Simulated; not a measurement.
# CsCl: relativity, spin-orbit coupling and the nucleus

What happens to CsCl at a fixed cell under these changes: no relativity; spin-orbit coupling on; inner shells corrected to Dirac's equation?

Program: an electronic-structure code. Level of theory: DFT, at the level named in each step. These are calculated values, not measurements.

## (1) The starting structure

The structure is cubic, space group Pm-3m (No. 221). Conventional cell: a = 4.123 Å, b = 4.123 Å, c = 4.123 Å, α = 90.00°, β = 90.00°, γ = 90.00°. Cs (site symmetry m-3m) is surrounded by 8 Cl at 3.57 Å. Cl (site symmetry m-3m) is surrounded by 8 Cs at 3.57 Å.

Coordinates:

```
CELL_PARAMETERS angstrom
4.12300 0.00000 0.00000
0.00000 4.12300 0.00000
0.00000 0.00000 4.12300
ATOMIC_POSITIONS crystal
Cs 0.00000 0.00000 0.00000
Cl 0.50000 0.50000 0.50000
```

The geometry is a database entry used as it stands. It may stem from high pressure or temperature, or be incomplete, so it serves as a test cell.

Atoms are numbered in the order of the input: Cs1, Cl2.

## (2) No relativity, LAPW

input.yaml reads:

```yaml
crystal:
  lattice:
    - [4.123, 0.0, 0.0]
    - [0.0, 4.123, 0.0]
    - [0.0, 0.0, 4.123]
  atoms:
    - { symbol: Cs, position: [0.0, 0.0, 0.0] }
    - { symbol: Cl, position: [0.5, 0.5, 0.5] }
kpoints:
  mp_grid: { grid: [6, 6, 6] }
  band_path:
    path:
      - [0.0, 0.0, 0.0]
      - [0.0, 0.5, 0.0]
      - [0.5, 0.5, 0.0]
      - [0.0, 0.0, 0.0]
      - [0.5, 0.5, 0.5]
      - [0.0, 0.5, 0.0]
      - [0.5, 0.5, 0.5]
      - [0.5, 0.5, 0.0]
    npoints: 5
scf:
  occupations: { method: fermi_dirac, width: 0.03 }
hamiltonian:
  xc: pbe
  pseudopotentials:
    kind: all_electron
    lapw: { basis_error: 0.001 }
    relativity: none
output:
  forces: true
  stress: true
  eigenvalues: true
```

On the command line:

```console
dft run input.yaml --threads 1 --pin off --max-ram 2048MiB --backend cpu --events-out ev --progress --plain --runs-dir out
```

## (3) Spin-orbit coupling on, LAPW

input.yaml, as its differences from that of step 2:

```diff
@@ -25,6 +25,3 @@
   xc: pbe
-  pseudopotentials:
-    kind: all_electron
-    lapw: { basis_error: 0.001 }
-    relativity: none
+  pseudopotentials: { kind: all_electron, lapw: { basis_error: 0.001 } }
 output:
@@ -33 +30,4 @@
   eigenvalues: true
+magnetization:
+  noncollinear: true
+  spin_orbit: true
```

## (4) Spin-orbit coupling on, PAW

input.yaml, as its differences from that of step 3:

```diff
@@ -25,3 +25,3 @@
   xc: pbe
-  pseudopotentials: { kind: all_electron, lapw: { basis_error: 0.001 } }
+  pseudopotentials: { kind: paw_fr }
 output:
@@ -30,2 +30,7 @@
   eigenvalues: true
+  efg: { contact_densities: true }
+  write_density: true
+  write_potential: true
+  elf: true
+  volumetric_format: npy
 magnetization:
```

## (5) Inner shells corrected to Dirac's equation, LAPW

input.yaml reads:

```yaml
crystal:
  lattice:
    - [4.123, 0.0, 0.0]
    - [0.0, 4.123, 0.0]
    - [0.0, 0.0, 4.123]
  atoms:
    - { symbol: Cs, position: [0.0, 0.0, 0.0] }
    - { symbol: Cl, position: [0.5, 0.5, 0.5] }
kpoints:
  mp_grid: { grid: [6, 6, 6] }
scf:
  occupations: { method: fermi_dirac, width: 0.03 }
hamiltonian:
  xc: pbe
  pseudopotentials:
    kind: all_electron
    lapw: { basis_error: 0.001 }
    dirac_shells: { Cs: ["3p", "3d"] }
output:
  forces: true
  stress: true
  eigenvalues: true
```

(Steps that only read results are left out.)

Q: Predict the outcome of this session. Wanted: pressure, no relativity, LAPW; pressure, spin-orbit coupling on, LAPW; pressure, inner shells corrected to Dirac's equation, LAPW.

The runs gave:

| quantity | value |
| --- | --- |
| pressure, no relativity, LAPW | 1.22 GPa |
| pressure, spin-orbit coupling on, LAPW | 1.00 GPa |
| pressure, inner shells corrected to Dirac's equation, LAPW | 1.00 GPa |

Going from no relativity to the scalar-relativistic run with inner shells corrected to Dirac's equation moves the pressure by -0.21 GPa and the gap from 5.16 to 5.27 eV; the heaviest element has Z = 55. From that run, spin-orbit coupling moves the pressure by less than 0.01 GPa. With spin-orbit coupling, PAW lies less than 0.01 GPa from LAPW in pressure and less than 0.01 eV in the gap.

These are semilocal Kohn-Sham gaps, which aren't the measured quantity. Such gaps usually fall short of the measured ones.

Run times: 4 timed runs behind this (inputs of 2 atoms) took 4.5 to 58 s of wall time each, on one thread of Arm Neoverse V1. The hosts were shared, so the times are rough. The program was a development build.
